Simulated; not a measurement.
Space group Fd-3m:1 (No. 227). a = 7.678 Å, b = 7.678 Å, c = 7.678 Å, α = 90.00°, β = 90.00°, γ = 90.00°
```json
{"atom": "Na", "site": "8a", "symmetry": "-43m", "x": "0.5000", "y": "0.0000", "z": "0.5000"}
{"atom": "Tl", "site": "8b", "symmetry": "-43m", "x": "0.0000", "y": "0.0000", "z": "0.5000"}
```

Equation of state of this NaTl structure (not necessarily the ground state), with shape and atoms relaxed at each volume where symmetry leaves them free. It has no gap at any of these volumes. Computed with DFT PBE, scalar-relativistic, plane waves, PAW.

Cutoff 420 eV; k points 10×10×10 on the computed 4-atom cell (Γ-centred); Gaussian smearing, width 0.10 eV; no spin polarisation.

```csv
V (Å³/atom),E − E(largest V) (meV/atom),P (GPa)
24.898,15.50,3.17
25.747,1.63,2.14
26.596,-7.24,1.29
27.445,-12.00,0.59
28.293,-13.36,0.00
29.142,-11.91,-0.49
29.991,-8.10,-0.91
31.123,0.00,-1.36
```

Fit a third-order Birch–Murnaghan equation to E(V).

V0 = 28.25 Å³/atom, B0 = 18 GPa, B0' = 5.2.

Spin-orbit coupling is left out, which matters for the bands of heavy elements.

Cost: 8 runs of about 2.5 core-minutes in all, on Intel Xeon Processor @ 2.50GHz (Skylake/Cascade Lake) (shared hosts).